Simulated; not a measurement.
# Nb2C: energies, forces and stress near the listed structure

How do energy, forces, pressure and gap of Nb2C change under moves of single atoms, random distortions, further strains and shifts, swapped elements, distortions that keep the symmetry, other functionals? Each case is one self-consistent run.

Computed with an electronic-structure code (DFT PBE, scalar-relativistic, plane waves, PAW, unless a step's input says otherwise).

### 1 The system as given

Symmetry: P-3m1, No. 164, trigonal system. Conventional cell: a = 3.148 Å, b = 3.148 Å, c = 4.996 Å, α = 90.00°, β = 90.00°, γ = 120.00°. Nb (site symmetry 3m) is surrounded by 3 C at 2.21 Å. Around C (site symmetry -3m) lie 6 Nb at 2.21 Å.

Structure file:

```cif
data_structure
_symmetry_space_group_name_H-M 'P-3m1'
_symmetry_Int_Tables_number 164
_cell_length_a 3.1484
_cell_length_b 3.1484
_cell_length_c 4.9956
_cell_angle_alpha 90.000
_cell_angle_beta 90.000
_cell_angle_gamma 120.000
_cell_volume 42.88
loop_
_atom_site_label
_atom_site_type_symbol
_atom_site_symmetry_multiplicity
_atom_site_Wyckoff_symbol
_atom_site_fract_x
_atom_site_fract_y
_atom_site_fract_z
_atom_site_occupancy
Nb1 Nb 2 d 0.66667 0.33333 0.74865 1
C1 C 1 a 0.00000 0.00000 0.00000 1
```

The structure comes from the Materials Project (structure only).

### 2 Functional and cell changed: PBEsol

What differs from the listed cell: strain xx, yy, zz, yz, xz, xy = +3.9, +3.9, +3.9, +0.0, +0.0, +0.0 %.

input.yaml

```yaml
crystal:
  lattice:
    - [3.2696489965, 0.0, 0.0]
    - [-1.6348244983, 2.8315990924, 0.0]
    - [0.0, 0.0, 5.1880387163]
  atoms:
    - { symbol: Nb, position: [0.6666666667, 0.3333333333, 0.74864809] }
    - { symbol: Nb, position: [0.3333333333, 0.6666666667, 0.25135191] }
    - { symbol: C, position: [0.0, 0.0, 0.0] }
basis:
  ecutwfc: 420
kpoints:
  mp_grid: { grid: [15, 15, 8] }
hamiltonian:
  xc: pbesol
scf:
  occupations: { method: gaussian, width: 0.1 }
output:
  forces: true
  stress: true
  eigenvalues: true
```

The program printed:

```text
Warning: RAYON_NUM_THREADS=1 ignored (pool sized by the plan → 1); use --threads N
Engine: dft, x86_64-unknown-linux-gnu
Pseudopotentials: kind: paw
Pseudopotential: Nb, paw, valence charge 13, recommended cutoff 420 eV (normal), Nb.paw
Pseudopotential: C, paw, valence charge 4, recommended cutoff 420 eV (normal), C.paw
Functional definition: PBEsol
  exchange = pbesol_x
  correlation = pbesol_c
Crystal: 3 atoms, lattice volume = 48.033 Å³
Basis set: ecut = 420 eV, 965 PW (Γ), exchange–correlation on 48×48×72 points (8 copies of the dense FFT grid, shifted against one another)
Bands: 19, of which v1, the nominal top of the filled ones, is band 15 counted from 1 (14 counted from 0)
Symmetry: 12 space group operations
Space group: P-3m1 (ITA 164), of the structure as read, at distance tolerance 3.6e-5 Å
k-points: 192 of 1800
Non-local potential: Nb, projectors of the file, l = 0: 3, l = 1: 2, l = 2: 2, l = 3: 1
Non-local potential: C, projectors of the file, l = 0: 2, l = 1: 2, l = 2: 1
PAW form: soft (Blöchl's): semilocal exchange-correlation on the pseudo side does not see the compensation charge
PAW frozen core: Nb, regenerated for the run's functional, and the local potential with it (the file was generated under x = pbe(κ = 0.804, μ = 0.2195149727645171), c = pbe(β = 0.06672455060314922))
PAW frozen core: C, regenerated for the run's functional, and the local potential with it (the file was generated under x = pbe(κ = 0.804, μ = 0.2195149727645171), c = pbe(β = 0.06672455060314922))
PAW one-centre angular grid: Nb, 590 points (default); XC on 64 Gauss nodes
PAW one-centre angular grid: C, 110 points (default); XC on 64 Gauss nodes
Initial density: superposition of atomic densities (neutral atoms: chi_scale 0, normalization atom), corrected by the library's trained network
Initial wavefunctions: pseudopotential atomic-orbital guess
Functional: x = pbesol(κ = 0.804, μ = 0.12345679012345678), c = pbesol(β = 0.046)
SCF iter   1: F=—  HF=-9238.553542 eV  |F-HF|=—  |Δ(HF+E_count)|=         —  Δρ=6.23e-3  dr2=2.66e-2  ethr=1.77e-3  ⟨swp⟩=5.3  Hψ=15869  notcnv=0
preconditioner: auto → Kerker (q_TF=auto, 2.522 Å⁻¹)  [metal: Δε(μ)=0.003 eV  Ē_g=5.558 eV  σ=0.100 eV  W_gap=0.01  n_scr=10 (ndim 8)  ℏωp=20.0 eV  f_vac=0.000  D(μ)=0.98/eV (n_scr^D=2)]
SCF iter   2: F=—  HF=-9238.549586 eV  |F-HF|=—  |Δ(HF+E_count)|=   3.96e-3  Δρ=3.47e-3  dr2=8.70e-3  ethr=8.87e-5  ⟨swp⟩=1.4  Hψ=5426  notcnv=0
SCF iter   3: F=—  HF=-9238.547638 eV  |F-HF|=—  |Δ(HF+E_count)|=   1.95e-3  Δρ=4.42e-4  dr2=1.86e-4  ethr=2.90e-5  ⟨swp⟩=2.1  Hψ=4785  notcnv=0
SCF iter   4: F=—  HF=-9238.547590 eV  |F-HF|=—  |Δ(HF+E_count)|=   4.86e-5  Δρ=8.92e-5  dr2=5.43e-6  ethr=6.21e-7  ⟨swp⟩=2.0  Hψ=4889  notcnv=0
SCF iter   5: F=—  HF=-9238.547595 eV  |F-HF|=—  |Δ(HF+E_count)|=   5.41e-6  Δρ=2.24e-5  dr2=3.13e-7  ethr=1.81e-8  ⟨swp⟩=2.0  Hψ=4856  notcnv=0
SCF iter   6: F=-9238.547595 eV  HF=-9238.547595 eV  |F-HF|=1.95e-8  |Δ(HF+E_count)|=   7.33e-8  Δρ=5.90e-6  dr2=3.20e-8  ethr=3.33e-10  ⟨swp⟩=5.3  Hψ=14703  notcnv=0
SCF 1 converged in 6 iterations: F = -9238.547595 eV  dr2 = 3.20e-8
SCF converged after 6 iterations
Free energy (F): -9238.547595 eV
Harris-Foulkes:  -9238.547595 eV  (|F-HF|=1.95e-8)
Internal energy: -9238.542226 eV  (E = F + TS)
E sigma→0 (E₀):  -9238.544911 eV
Entropy (-TS):   -0.005369 eV (-1.790 meV/atom)
Fermi energy:    14.541878 eV
--- Per-component energies (eV) ---
  E_band       = -207.405712
  E_kinetic    = 861.336562
  E_local      = -1658.717859  (includes V_loc(G=0)·N_el)
  E_nonlocal   = 264.901247
  E_hartree    = 512.034964
  E_xc         = -392.155821
  E_vxc        = -478.357301  (∫ρ·V_xc dr)
  E_paw        = -6128.158471  (= ΣΔE_a)
  E_vpaw       = -220.639143  (= ΣTr[D̂ρ^β])
  E_aug_tail   = 0.000022  (compensation charges beyond the density's cutoff)
  E_ewald      = -2698.181388
  E_core_change = 0.398518  (= ΣΔE_core)
  E_smearing   = -0.005369  (= −TS)
  E_closure    = 0.000000  (closes the sum)
  Σ components = -9238.547595   (vs F -9238.547595, Δ=0.00e0)
--- Forces (eV/Å), atoms counted from 1 ---
  atom   1  Nb    -0.00000000    -0.00000000     1.25953380
  atom   2  Nb     0.00000000     0.00000000    -1.25953380
  atom   3  C      0.00000000     0.00000000     0.00000000
  max |Σ_I F_I| component: 2.63e-31 eV/Å
--- Stress (GPa, compression-positive) ---
      -28.364773      -0.000000       0.000000
       -0.000000     -28.364773       0.000000
        0.000000       0.000000     -28.866343
  P = ⅓ Tr σ = -28.5320 GPa (-285.320 kbar)
--- Band table (eV; the first three rows and the last of 192) ---
  k-point 0: bands = ["-40.5242", "-40.4434", "-16.8512", "-16.3803", "-16.3803", "-16.3001", "-16.3001", "-16.2281", "3.3471", "9.4013", "11.6622", "11.6622", "12.4844", "14.5245", "14.8526", "14.8526", "15.2581", "15.2581", "16.2561"]
  k-point 1: bands = ["-40.5212", "-40.4465", "-16.8287", "-16.3773", "-16.3773", "-16.3032", "-16.3032", "-16.2527", "3.3811", "9.3288", "11.6301", "11.6301", "12.5593", "14.4045", "14.7518", "14.7518", "15.3726", "15.3726", "16.4136"]
  k-point 2: bands = ["-40.5125", "-40.4553", "-16.7644", "-16.3687", "-16.3687", "-16.3222", "-16.3118", "-16.3118", "3.4657", "9.1545", "11.5582", "11.5582", "12.7659", "14.1301", "14.5353", "14.5353", "15.7332", "15.7332", "16.7085"]
  k-point 191: bands = ["-40.4358", "-40.4358", "-16.7321", "-16.7321", "-16.6541", "-16.6208", "-16.3425", "-16.3425", "4.4887", "10.1225", "10.1225", "11.2287", "13.4861", "13.7989", "13.7989", "15.4546", "16.3479", "16.3479", "18.2959"]
```

It took 3.7 s on 1 thread of an x86-64 CPU, shared host; peak memory 0.45 GiB.

### 3 One element swapped, cell strained: Nb → Mo, first probe

The change: Mo takes all sites of Nb, and lengths are scaled by 0.970 as a first guess of the size; strain xx, yy, zz, yz, xz, xy = +1.2, +1.2, +1.2, +0.0, +0.0, +0.0 %.

input.yaml

```yaml
crystal:
  lattice:
    - [3.0900190058, 0.0, 0.0]
    - [-1.5450095029, 2.6760349572, 0.0]
    - [0.0, 0.0, 4.9030150495]
  atoms:
    - { symbol: Mo, position: [0.6666666667, 0.3333333333, 0.74864809] }
    - { symbol: Mo, position: [0.3333333333, 0.6666666667, 0.25135191] }
    - { symbol: C, position: [0.0, 0.0, 0.0] }
basis:
  ecutwfc: 420
kpoints:
  mp_grid: { grid: [6, 6, 4] }
hamiltonian:
  xc: pbe
scf:
  occupations: { method: gaussian, width: 0.1 }
output:
  forces: true
  stress: true
  eigenvalues: true
```

The program printed:

```text
[... 31 lines left out ...]
SCF 1 converged in 6 iterations: F = -10163.013673 eV  dr2 = 1.64e-8
SCF converged after 6 iterations
Free energy (F): -10163.013673 eV
Harris-Foulkes:  -10163.013673 eV  (|F-HF|=8.54e-9)
Internal energy: -10163.009535 eV  (E = F + TS)
E sigma→0 (E₀):  -10163.011604 eV
Entropy (-TS):   -0.004138 eV (-1.379 meV/atom)
Fermi energy:    18.133779 eV
--- Per-component energies (eV) ---
  E_band       = -165.601586
  E_kinetic    = 962.462717
  E_local      = -1850.834757  (includes V_loc(G=0)·N_el)
  E_nonlocal   = 310.156348
  E_hartree    = 609.805833
  E_xc         = -412.942059
  E_vxc        = -514.824694  (∫ρ·V_xc dr)
  E_paw        = -6500.081641  (= ΣΔE_a)
  E_vpaw       = -292.171653  (= ΣTr[D̂ρ^β])
  E_aug_tail   = 0.000085  (compensation charges beyond the density's cutoff)
  E_ewald      = -3281.576062
  E_smearing   = -0.004138  (= −TS)
  E_closure    = -0.000000  (closes the sum)
  Σ components = -10163.013673   (vs F -10163.013673, Δ=0.00e0)
--- Forces (eV/Å), atoms counted from 1 ---
  atom   1  Mo     0.00000000    -0.00000000     0.84009982
  atom   2  Mo     0.00000000     0.00000000    -0.84009982
  atom   3  C      0.00000000     0.00000000     0.00000000
  max |Σ_I F_I| component: 2.22e-16 eV/Å
--- Stress (GPa, compression-positive) ---
      -15.083739      -0.000000       0.000000
        0.000000     -15.083739      -0.000000
        0.000000      -0.000000     -25.722582
  P = ⅓ Tr σ = -18.6300 GPa (-186.300 kbar)
--- Band table (eV; the first three rows and the last of 24) ---
  k-point 0: bands = ["-43.4875", "-43.3882", "-17.8681", "-17.3323", "-17.3323", "-17.2406", "-17.2406", "-17.1558", "5.3659", "11.3963", "13.7300", "13.7300", "15.3863", "16.6557", "16.9833", "16.9833", "17.4056", "17.4056", "18.5743", "18.5743"]
  k-point 1: bands = ["-43.4731", "-43.4028", "-17.7691", "-17.3190", "-17.3190", "-17.2631", "-17.2541", "-17.2541", "5.5121", "11.2183", "13.6045", "13.6045", "15.3910", "16.3416", "16.6587", "16.6587", "17.9153", "17.9153", "19.0095", "19.0095"]
  k-point 2: bands = ["-43.4398", "-43.4364", "-17.5559", "-17.4846", "-17.2896", "-17.2896", "-17.2835", "-17.2835", "5.6691", "11.0159", "13.4962", "13.4962", "15.4638", "16.0649", "16.4051", "16.4051", "18.7186", "18.7186", "19.1528", "19.1528"]
  k-point 23: bands = ["-43.3787", "-43.3787", "-17.7356", "-17.7356", "-17.6466", "-17.6087", "-17.2875", "-17.2875", "6.6479", "12.1347", "12.1347", "13.3520", "15.7208", "16.1312", "16.1312", "17.6677", "18.7535", "18.7535", "20.9036", "20.9036"]
```

Wall time 0.63 s (1 thread of an x86-64 CPU, shared host); peak memory 0.32 GiB.

### 4 Substitution of an element, cell strained: Nb → Mo

input.yaml, as its differences from that of step 3:

```diff
@@ -12,3 +12,3 @@
 kpoints:
-  mp_grid: { grid: [6, 6, 4] }
+  mp_grid: { grid: [15, 15, 10] }
 hamiltonian:
```

The program printed:

```text
Warning: RAYON_NUM_THREADS=1 ignored (pool sized by the plan → 1); use --threads N
Engine: dft, x86_64-unknown-linux-gnu
Pseudopotentials: kind: paw
Pseudopotential: Mo, paw, valence charge 14, recommended cutoff 420 eV (normal), Mo.paw
Pseudopotential: C, paw, valence charge 4, recommended cutoff 420 eV (normal), C.paw
Functional definition: PBE
  parameter kappa = 0.804
  parameter beta = 0.06672455060314922
  exchange = pbe_x(kappa = kappa, mu = beta*pi^2/3)
  correlation = pbe_c(beta = beta)
Crystal: 3 atoms, lattice volume = 40.543 Å³
Basis set: ecut = 420 eV, 773 PW (Γ), exchange–correlation on 48×48×72 points (8 copies of the dense FFT grid, shifted against one another)
Bands: 20, of which v1, the nominal top of the filled ones, is band 16 counted from 1 (15 counted from 0)
Symmetry: 12 space group operations
Space group: P-3m1 (ITA 164), of the structure as read, at distance tolerance 3.4e-5 Å
k-points: 238 of 2250
Non-local potential: Mo, projectors of the file, l = 0: 3, l = 1: 2, l = 2: 2, l = 3: 1
Non-local potential: C, projectors of the file, l = 0: 2, l = 1: 2, l = 2: 1
PAW form: soft (Blöchl's): semilocal exchange-correlation on the pseudo side does not see the compensation charge
PAW one-centre angular grid: Mo, 590 points (default); XC on 64 Gauss nodes
PAW one-centre angular grid: C, 110 points (default); XC on 64 Gauss nodes
Initial density: superposition of atomic densities (neutral atoms: chi_scale 0, normalization atom), corrected by the library's trained network
Initial wavefunctions: pseudopotential atomic-orbital guess
Functional: x = pbe(κ = 0.804, μ = 0.2195149727645171), c = pbe(β = 0.06672455060314922)
SCF iter   1: F=—  HF=-10162.998200 eV  |F-HF|=—  |Δ(HF+E_count)|=         —  Δρ=4.96e-3  dr2=8.37e-3  ethr=1.77e-3  ⟨swp⟩=5.2  Hψ=20916  notcnv=0
preconditioner: auto → Kerker (q_TF=auto, 2.623 Å⁻¹)  [metal: Δε(μ)=0.011 eV  Ē_g=5.852 eV  σ=0.100 eV  W_gap=0.06  n_scr=10 (ndim 8)  ℏωp=23.3 eV  f_vac=0.000  D(μ)=1.64/eV (n_scr^D=22)]
SCF iter   2: F=—  HF=-10162.998000 eV  |F-HF|=—  |Δ(HF+E_count)|=   2.00e-4  Δρ=2.50e-3  dr2=1.62e-3  ethr=2.61e-5  ⟨swp⟩=1.4  Hψ=7011  notcnv=0
SCF iter   3: F=—  HF=-10162.998207 eV  |F-HF|=—  |Δ(HF+E_count)|=   2.07e-4  Δρ=5.15e-4  dr2=5.90e-5  ethr=5.07e-6  ⟨swp⟩=2.0  Hψ=5911  notcnv=0
SCF iter   4: F=—  HF=-10162.998226 eV  |F-HF|=—  |Δ(HF+E_count)|=   1.87e-5  Δρ=6.75e-5  dr2=1.28e-6  ethr=1.84e-7  ⟨swp⟩=2.5  Hψ=6671  notcnv=0
iter 5 did not close the SCF: its close was put off for the readings that it lacked (scf_convergence_deferred on its scf_iter line)
SCF iter   5: F=-10162.998226 eV  HF=-10162.998226 eV  |F-HF|=7.43e-9  |Δ(HF+E_count)|=   9.60e-8  Δρ=1.10e-5  dr2=3.85e-8  ethr=4.00e-9  ⟨swp⟩=2.1  Hψ=6752  notcnv=0
SCF iter   6: F=-10162.998226 eV  HF=-10162.998226 eV  |F-HF|=1.32e-9  |Δ(HF+E_count)|=   3.78e-9  Δρ=2.61e-6  dr2=3.42e-9  ethr=1.20e-10  ⟨swp⟩=2.5  Hψ=16396  notcnv=0
SCF 1 converged in 6 iterations: F = -10162.998226 eV  dr2 = 3.42e-9
SCF converged after 6 iterations
Free energy (F): -10162.998226 eV
Harris-Foulkes:  -10162.998226 eV  (|F-HF|=1.32e-9)
Internal energy: -10162.990010 eV  (E = F + TS)
E sigma→0 (E₀):  -10162.994118 eV
Entropy (-TS):   -0.008216 eV (-2.739 meV/atom)
Fermi energy:    18.114669 eV
--- Per-component energies (eV) ---
  E_band       = -165.695033
  E_kinetic    = 962.454819
  E_local      = -1850.686301  (includes V_loc(G=0)·N_el)
  E_nonlocal   = 310.141287
  E_hartree    = 609.687196
  E_xc         = -412.935839
  E_vxc        = -514.816039  (∫ρ·V_xc dr)
  E_paw        = -6500.075195  (= ΣΔE_a)
  E_vpaw       = -292.163237  (= ΣTr[D̂ρ^β])
  E_aug_tail   = 0.000085  (compensation charges beyond the density's cutoff)
  E_ewald      = -3281.576062
  E_smearing   = -0.008216  (= −TS)
  E_closure    = -0.000000  (closes the sum)
  Σ components = -10162.998226   (vs F -10162.998226, Δ=0.00e0)
--- Forces (eV/Å), atoms counted from 1 ---
  atom   1  Mo     0.00000000    -0.00000000     0.73226609
  atom   2  Mo     0.00000000     0.00000000    -0.73226609
  atom   3  C      0.00000000    -0.00000000     0.00000000
  max |Σ_I F_I| component: 3.94e-31 eV/Å
--- Stress (GPa, compression-positive) ---
      -15.465980       0.000000       0.000000
        0.000000     -15.465980      -0.000000
        0.000000      -0.000000     -24.875270
  P = ⅓ Tr σ = -18.6024 GPa (-186.024 kbar)
--- Band table (eV; the first three rows and the last of 238) ---
  k-point 0: bands = ["-43.4953", "-43.3960", "-17.8798", "-17.3372", "-17.3372", "-17.2455", "-17.2455", "-17.1679", "5.3717", "11.4012", "13.7332", "13.7332", "15.3857", "16.6492", "16.9828", "16.9828", "17.3984", "17.3984", "18.5706", "18.5706"]
  k-point 1: bands = ["-43.4929", "-43.3985", "-17.8633", "-17.3350", "-17.3350", "-17.2478", "-17.2478", "-17.1859", "5.3990", "11.3692", "13.7076", "13.7076", "15.3828", "16.5810", "16.9174", "16.9174", "17.4763", "17.4763", "18.6730", "18.6730"]
  k-point 2: bands = ["-43.4859", "-43.4056", "-17.8153", "-17.3286", "-17.3286", "-17.2543", "-17.2543", "-17.2381", "5.4718", "11.2811", "13.6441", "13.6441", "15.3825", "16.4231", "16.7500", "16.7500", "17.7298", "17.7298", "18.8948", "18.8948"]
  k-point 237: bands = ["-43.3865", "-43.3865", "-17.7426", "-17.7426", "-17.6512", "-17.6133", "-17.2972", "-17.2972", "6.6556", "12.1338", "12.1338", "13.3608", "15.7169", "16.1285", "16.1285", "17.6652", "18.7490", "18.7490", "20.8994", "20.8994"]
```

Wall time 4.2 s (1 thread of an x86-64 CPU, shared host); peak memory 0.45 GiB.

### 5 A random distortion, cell strained

Against the listed cell: strain xx, yy, zz, yz, xz, xy = -3.5, -3.9, -3.2, -0.1, -0.5, +0.2 %; atoms moved by 0.06 Å root mean square, at most 0.07 Å.

input.yaml

```yaml
crystal:
  lattice:
    - [3.0388417247, 0.0054152027, -0.0157418682]
    - [-1.5147311593, 2.6175549298, 0.005389754]
    - [-0.0249780395, -0.0045460032, 4.8349491499]
  atoms:
    - { symbol: Nb, position: [0.6758195962, 0.3226972655, 0.7426027797] }
    - { symbol: Nb, position: [0.3179263312, 0.6557041816, 0.2499586862] }
    - { symbol: C, position: [0.0062572488, 0.0215985529, 0.0074365324] }
basis:
  ecutwfc: 420
kpoints:
  mp_grid: { grid: [14, 14, 8] }
hamiltonian:
  xc: pbe
scf:
  occupations: { method: gaussian, width: 0.1 }
output:
  forces: true
  stress: true
  eigenvalues: true
```

The program printed:

```text
Warning: RAYON_NUM_THREADS=1 ignored (pool sized by the plan → 1); use --threads N
Engine: dft, x86_64-unknown-linux-gnu
Pseudopotentials: kind: paw
Pseudopotential: Nb, paw, valence charge 13, recommended cutoff 420 eV (normal), Nb.paw
Pseudopotential: C, paw, valence charge 4, recommended cutoff 420 eV (normal), C.paw
Functional definition: PBE
  parameter kappa = 0.804
  parameter beta = 0.06672455060314922
  exchange = pbe_x(kappa = kappa, mu = beta*pi^2/3)
  correlation = pbe_c(beta = beta)
Crystal: 3 atoms, lattice volume = 38.497 Å³
Basis set: ecut = 420 eV, 737 PW (Γ), exchange–correlation on 48×48×72 points (8 copies of the dense FFT grid, shifted against one another)
Bands: 19, of which v1, the nominal top of the filled ones, is band 15 counted from 1 (14 counted from 0)
Symmetry: 1 space group operations
Space group: P1 (ITA 1), of the structure as read, at distance tolerance 3.4e-5 Å
k-points: 788 of 1568 (time reversal used)
Non-local potential: Nb, projectors of the file, l = 0: 3, l = 1: 2, l = 2: 2, l = 3: 1
Non-local potential: C, projectors of the file, l = 0: 2, l = 1: 2, l = 2: 1
PAW form: soft (Blöchl's): semilocal exchange-correlation on the pseudo side does not see the compensation charge
PAW one-centre angular grid: Nb, 590 points (default); XC on 64 Gauss nodes
PAW one-centre angular grid: C, 110 points (default); XC on 64 Gauss nodes
Initial density: superposition of atomic densities (neutral atoms: chi_scale 0, normalization atom), corrected by the library's trained network
Initial wavefunctions: pseudopotential atomic-orbital guess
Functional: x = pbe(κ = 0.804, μ = 0.2195149727645171), c = pbe(β = 0.06672455060314922)
SCF iter   1: F=—  HF=-9356.576710 eV  |F-HF|=—  |Δ(HF+E_count)|=         —  Δρ=7.53e-3  dr2=1.92e-2  ethr=1.77e-3  ⟨swp⟩=5.1  Hψ=67814  notcnv=0
preconditioner: auto → Kerker (q_TF=auto, 2.617 Å⁻¹)  [metal: Δε(μ)=0.002 eV  Ē_g=6.678 eV  σ=0.100 eV  W_gap=0.01  n_scr=10 (ndim 8)  ℏωp=22.4 eV  f_vac=0.000  D(μ)=1.38/eV (n_scr^D=8)]
SCF iter   2: F=—  HF=-9356.572526 eV  |F-HF|=—  |Δ(HF+E_count)|=   4.18e-3  Δρ=3.91e-3  dr2=5.33e-3  ethr=6.39e-5  ⟨swp⟩=1.0  Hψ=21337  notcnv=0
SCF iter   3: F=—  HF=-9356.571519 eV  |F-HF|=—  |Δ(HF+E_count)|=   1.01e-3  Δρ=9.76e-4  dr2=4.22e-4  ethr=1.78e-5  ⟨swp⟩=2.1  Hψ=17391  notcnv=0
SCF iter   4: F=—  HF=-9356.571435 eV  |F-HF|=—  |Δ(HF+E_count)|=   8.49e-5  Δρ=1.72e-4  dr2=1.24e-5  ethr=1.41e-6  ⟨swp⟩=2.2  Hψ=18595  notcnv=0
SCF iter   5: F=—  HF=-9356.571434 eV  |F-HF|=—  |Δ(HF+E_count)|=   9.81e-7  Δρ=6.15e-5  dr2=3.01e-6  ethr=4.13e-8  ⟨swp⟩=2.0  Hψ=19694  notcnv=0
SCF iter   6: F=-9356.571433 eV  HF=-9356.571433 eV  |F-HF|=1.40e-8  |Δ(HF+E_count)|=   3.74e-7  Δρ=1.55e-5  dr2=6.43e-8  ethr=3.33e-10  ⟨swp⟩=3.3  Hψ=60220  notcnv=0
SCF 1 converged in 6 iterations: F = -9356.571433 eV  dr2 = 6.43e-8
SCF converged after 6 iterations
Free energy (F): -9356.571433 eV
Harris-Foulkes:  -9356.571433 eV  (|F-HF|=1.40e-8)
Internal energy: -9356.564010 eV  (E = F + TS)
E sigma→0 (E₀):  -9356.567722 eV
Entropy (-TS):   -0.007423 eV (-2.474 meV/atom)
Fermi energy:    19.008735 eV
--- Per-component energies (eV) ---
  E_band       = -75.567669
  E_kinetic    = 889.378976
  E_local      = -1389.201442  (includes V_loc(G=0)·N_el)
  E_nonlocal   = 263.456250
  E_hartree    = 436.930145
  E_xc         = -404.234853
  E_vxc        = -492.260536  (∫ρ·V_xc dr)
  E_paw        = -6245.163211  (= ΣΔE_a)
  E_vpaw       = -220.799984  (= ΣTr[D̂ρ^β])
  E_aug_tail   = 0.000021  (compensation charges beyond the density's cutoff)
  E_ewald      = -2907.729895
  E_smearing   = -0.007423  (= −TS)
  E_closure    = -0.000000  (closes the sum)
  Σ components = -9356.571433   (vs F -9356.571433, Δ=0.00e0)
--- Forces (eV/Å), atoms counted from 1 ---
  atom   1  Nb    -0.73894856     0.70291547     0.02717790
  atom   2  Nb     0.29155874     1.04863721     1.00616496
  atom   3  C      0.44739051    -1.75152906    -1.03331702
  max |Σ_I F_I| component: 2.58e-5 eV/Å
--- Stress (GPa, compression-positive) ---
       27.394542      -1.405389       6.109344
       -1.405389      30.938701       1.486968
        6.109343       1.486968      28.466931
  P = ⅓ Tr σ = 28.9334 GPa (289.334 kbar)
--- Band table (eV; the first three rows and the last of 788) ---
  k-point 0: bands = ["-35.7240", "-35.5125", "-12.4947", "-11.4225", "-11.3906", "-11.2670", "-11.2327", "-11.1749", "7.0842", "12.8274", "15.3562", "15.4010", "17.2215", "18.7083", "19.2698", "19.3744", "19.7375", "20.0574", "20.8972"]
  k-point 1: bands = ["-35.7163", "-35.5206", "-12.4485", "-11.4159", "-11.3869", "-11.2711", "-11.2399", "-11.2281", "7.1453", "12.7899", "15.3083", "15.3618", "17.2024", "18.5658", "19.1495", "19.2657", "19.8575", "20.1876", "21.1394"]
  k-point 2: bands = ["-35.6943", "-35.5433", "-12.3159", "-11.4076", "-11.3849", "-11.3600", "-11.2820", "-11.2595", "7.2988", "12.6865", "15.1974", "15.2796", "17.1679", "18.2916", "18.8782", "18.9702", "20.3281", "20.6569", "21.5990"]
  k-point 787: bands = ["-35.5179", "-35.4858", "-12.4126", "-12.3652", "-11.5828", "-11.5260", "-11.5132", "-11.4786", "7.9946", "12.9455", "14.4544", "15.5637", "16.5476", "18.4405", "18.7797", "20.1414", "20.4668", "22.9546", "23.3542"]
```

Wall time 21 s (1 thread of an x86-64 CPU, shared host); peak memory 0.83 GiB.

Sizes of the forces (eV/Å): Nb1 1.02, Nb2 1.48, C3 2.08.

(Continued in part 2 of 2.)
